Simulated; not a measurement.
LuC2:

```
Lu C
1.0
    -1.78296    1.78296    3.02895
     1.78296   -1.78296    3.02895
     1.78296    1.78296   -3.02895
Lu C
1 2
Cartesian
  0.0000 0.0000 0.0000
  0.0000 0.0000 2.3751
  0.0000 0.0000 3.6828
```

The cell comes from a database or a generator and needn't be the stable form of this composition.

Program: an electronic-structure code. Alike in all runs: potentials or basis built-in PAW; cell as given.

Task: Order these runs on this cell by their pressure, lowest first.
A. level LDA; spin off; k mesh 10 × 10 × 10; cutoff (eV) 420; smearing gaussian 0.1 eV
B. level PBE; spin off; k mesh 10 × 10 × 10; cutoff (eV) 420; smearing gaussian 0.1 eV
C. level r2SCAN+D4; spin SOC, no magnetisation; k mesh 7 × 7 × 7; cutoff (eV) 500; smearing gaussian 0.01 eV

Result: A (-9.6 GPa), C (-3.6 GPa), B (-0.2 GPa).

Caveats: the PAW data sets come from PBE, with cores solved anew for the run's functional, which leaves a small shift of forces and pressure (some runs); pairwise dispersion overbinds metals, which lowers pressure and volume (some runs).

Run times: 3 timed runs behind this (inputs of 3 atoms) took 6.5 to 66 s of wall time each, on one thread of Intel Xeon at 2.3 GHz. Of these: LDA single point, 6.5 s; PBE single point, 7 s. The times give a sense of scale, and aren't a controlled comparison. The hosts were shared, and the program was a development build.
